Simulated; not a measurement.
Electric field gradients in Y2Zr2O7

The cell is a Materials Project structure (computed, not necessarily an observed phase), taken as it stands.

Space group Fd-3m:1 (No. 227); a = 10.6082 Å.

| site | Wyckoff | site symmetry | x | y | z |
| --- | --- | --- | --- | --- | --- |
| Y | 16d | .-3m | 0.1250 | 0.1250 | 0.6250 |
| Zr | 16c | .-3m | 0.3750 | 0.6250 | 0.8750 |
| O9 | 48f | 2.mm | 0.7500 | 0.7500 | 0.0344 |
| O19 | 8b | -43m | 0.0000 | 0.0000 | 0.5000 |

One atom of each set is listed; the run and its k-mesh use a cell of 22 atoms with edges of 7.50, 7.50, 7.50 Å.

Level of theory: DFT, r2SCAN, plane waves and PAW, scalar-relativistic, 500 eV cutoff, Γ-centred 4×4×4 k-points, Fermi–Dirac smearing 0.02 eV.

Conventions: |V_zz| ≥ |V_yy| ≥ |V_xx|, η = (V_xx − V_yy)/V_zz, C_Q = eQV_zz/h. ν_Q = 3|C_Q|/[2I(2I − 1)].

91Zr: I = 5/2, Q = -176.0 mb; ¹⁷O: I = 5/2, Q = -25.58 mb. Q values from Pyykkö, Mol. Phys. 116, 1328 (2018).

Task: What field gradients does the calculation give at each kind of site?

Result: 

```json
{"site": "Zr", "atoms": "4", "first shell": "6 O at 2.11 Å", "C_Q (MHz)": "-70.0", "η": "0.00", "ν_Q (MHz)": "10.5"}
{"site": "O9", "atoms": "12", "first shell": "2 Zr at 2.11 Å, 2 Y at 2.53 Å", "C_Q (MHz)": "-1.78", "η": "0.76", "ν_Q (MHz)": "0.268"}
{"site": "O19", "atoms": "2", "first shell": "4 Y at 2.30 Å", "C_Q (MHz)": "0", "η": "–", "ν_Q (MHz)": "0"}
```

An axis of threefold or higher order runs through Zr, so V_zz lies along it and η is zero. O19 sits on a cubic site, where every gradient vanishes.

Y has no stable isotope with a ground-state quadrupole moment in the table, so these sites are left out.

At this cell the r2SCAN pressure is -6 GPa, so with r2SCAN the cell would shrink if it were relaxed. The entry's cell may itself be off. The largest force is 0.3 eV/Å, so the atoms aren't at the calculated equilibrium and relaxing them would move these values. Without spin–orbit coupling (the program notes it for Y and Zr) the gradients can shift by some per cent, and by up to a factor of two, as the program warns.

The run took 81 s of wall time (82 s of CPU time) and 1.6 GiB at its peak, on 1 thread of Arm Neoverse V1 (aarch64; 8 cores open to the job, memory cap 2.5 GiB, no GPU), a shared host with a load of 0.6 a core.
